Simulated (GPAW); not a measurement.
The system is Cs2InAgCl6.

```
CELL_PARAMETERS angstrom
0.00000 5.23450 5.23450
5.23450 0.00000 5.23450
5.23450 5.23450 0.00000
ATOMIC_POSITIONS crystal
Cs 0.75000 0.75000 0.75000
Cs 0.25000 0.25000 0.25000
In 0.00000 0.00000 0.00000
Ag 0.50000 0.50000 0.50000
Cl 0.76021 0.76021 0.23979
Cl 0.23979 0.23979 0.76021
Cl 0.76021 0.23979 0.76021
Cl 0.23979 0.76021 0.76021
Cl 0.23979 0.76021 0.23979
Cl 0.76021 0.23979 0.23979
```

Base run:

* Program: GPAW 26.7.0
* Functional: PBEsol
* Potentials or basis: PAW data sets generated in the run's folder for this functional
* Cutoff: 600 eV
* Basis: pw
* k mesh: 4 × 4 × 4
* Occupations: fermi-dirac, width 0.05 eV
* Spin: no spin polarisation
* Hubbard terms: Ag d U = 2 eV

Its results: band gap on the k mesh 1.33 eV, direct; pressure -0.3 GPa; largest force 0.252 eV/Å.

Problem. After a change of settings the same cell gave: band gap on the k mesh 1.72 eV, direct; pressure -0.2 GPa; largest force 0.192 eV/Å. Which change was it?
A. hubbard terms from Ag d U = 2 eV to none
B. hubbard terms from Ag d U = 2 eV to Ag d U = 5 eV
C. hubbard terms from Ag d U = 2 eV to Ag d U = 3 eV

Solution. B.

Caveats: spin-orbit coupling is left out, which moves the levels of the heavy elements.

Wall times with 10 atoms in the input: PBEsol single point, 2.3 min; PBEsol+U single point (6 runs), 2.3 min each. They ran on one thread of Arm Neoverse V2. This isn't a like-for-like benchmark. The hosts were shared with other jobs.
